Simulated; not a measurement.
## NaH with Ba replacing Na: Gradients around a point defect

Defect: Ba replacing Na, cell charge +1, 54 atoms; a supercell of NaH (rock salt type, Fm-3m) built from a computed structure from the Materials Project (it need not be an observed phase), with all atoms left at the host's positions.

```
CELL_PARAMETERS angstrom
0.00000 7.15926 7.15926
7.15926 0.00000 7.15926
7.15926 7.15926 0.00000
ATOMIC_POSITIONS crystal
Ba 0.00000 0.00000 0.00000
Na 0.00000 0.00000 0.33333
Na 0.00000 0.00000 0.66667
Na 0.00000 0.33333 0.00000
Na 0.00000 0.33333 0.33333
Na 0.00000 0.33333 0.66667
Na 0.00000 0.66667 0.00000
Na 0.00000 0.66667 0.33333
Na 0.00000 0.66667 0.66667
Na 0.33333 0.00000 0.00000
Na 0.33333 0.00000 0.33333
Na 0.33333 0.00000 0.66667
Na 0.33333 0.33333 0.00000
Na 0.33333 0.33333 0.33333
Na 0.33333 0.33333 0.66667
Na 0.33333 0.66667 0.00000
Na 0.33333 0.66667 0.33333
Na 0.33333 0.66667 0.66667
Na 0.66667 0.00000 0.00000
Na 0.66667 0.00000 0.33333
Na 0.66667 0.00000 0.66667
Na 0.66667 0.33333 0.00000
Na 0.66667 0.33333 0.33333
Na 0.66667 0.33333 0.66667
Na 0.66667 0.66667 0.00000
Na 0.66667 0.66667 0.33333
Na 0.66667 0.66667 0.66667
H 0.16667 0.16667 0.16667
H 0.16667 0.16667 0.50000
H 0.16667 0.16667 0.83333
H 0.16667 0.50000 0.16667
H 0.16667 0.50000 0.50000
H 0.16667 0.50000 0.83333
H 0.16667 0.83333 0.16667
H 0.16667 0.83333 0.50000
H 0.16667 0.83333 0.83333
H 0.50000 0.16667 0.16667
H 0.50000 0.16667 0.50000
H 0.50000 0.16667 0.83333
H 0.50000 0.50000 0.16667
H 0.50000 0.50000 0.50000
H 0.50000 0.50000 0.83333
H 0.50000 0.83333 0.16667
H 0.50000 0.83333 0.50000
H 0.50000 0.83333 0.83333
H 0.83333 0.16667 0.16667
H 0.83333 0.16667 0.50000
H 0.83333 0.16667 0.83333
H 0.83333 0.50000 0.16667
H 0.83333 0.50000 0.50000
H 0.83333 0.50000 0.83333
H 0.83333 0.83333 0.16667
H 0.83333 0.83333 0.50000
H 0.83333 0.83333 0.83333
```

Atoms are numbered from 1 in the order listed; like atoms form one site, named after its first atom.

The defect sits at fractional position (0.0000, 0.0000, 0.0000).

Level of theory: DFT, PBE, plane waves and PAW, scalar-relativistic, 420 eV cutoff, Γ-centred 3×3×3 k-points, Fermi–Dirac smearing 0.01 eV, cell charge +1.

V_zz is the principal component of the electric field gradient with the largest magnitude, η = (V_xx − V_yy)/V_zz and C_Q = eQV_zz/h.

Moments used: Q(137Ba) = 236.0 mb; Q(2H) = 2.858 mb; Q(23Na) = 104.0 mb.

Problem. What gradients do the nuclei at and around the defect feel?

Solution. The run is not spin-polarised.

| site | atoms alike | distance (Å) | to the next image (Å) | V_zz (10²¹ V/m²) | η | C_Q (MHz) |
| --- | --- | --- | --- | --- | --- | --- |
| Ba | 1 | 0.00 | 10.12 | 0.00 | – | 0 |
| H30 | 6 | 2.39 | 8.60 | 0.16 | 0.00 | 0.011 |
| Na2 | 12 | 3.37 | 6.75 | 0.40 | 0.32 | 1.00 |
| H28 | 8 | 4.13 | 7.16 | <0.005 | – | ≈0 |
| Na15 | 6 | 4.77 | 7.55 | 0.13 | 0.00 | 0.318 |
| H32 | 12 | 5.34 | 5.34 | <0.005 | – | ≈0 |
| Na5 | 8 | 5.85 | 5.85 | 0.007 | 0.00 | 0.019 |
| H41 | 1 | 7.16 | 7.16 | 0.00 | – | 0 |

In the pure host every site is cubic and has no gradient, so all of these come from the defect and its images; values under about 0.05 can also be numerical noise.

The impurity has 6 H at 2.39 Å.

The defect repeats with the cell of 54 atoms, so it feels its images. H32, Na5 and H41 lie about as near to a second image as to the first, so V_zz and η there (zeros too) aren't those beside a lone defect. A uniform background compensates the cell's charge. Without spin–orbit coupling (the program notes it for Ba) the gradients can shift by some per cent, and by up to a factor of two, as the program warns. The neighbours have not yet relaxed around the defect (largest force 0.59 eV/Å), and relaxing can change the values around it severalfold.

Run time: the run behind this (54 atoms in its input) took 77 s of wall time on one thread of Arm Neoverse V2. The command was `dft run input.yaml --threads 1 --pin off --max-ram 3072MiB --backend cpu --events-out ev --progress --plain --runs-dir out`. The machine was shared, and the program was a development build.
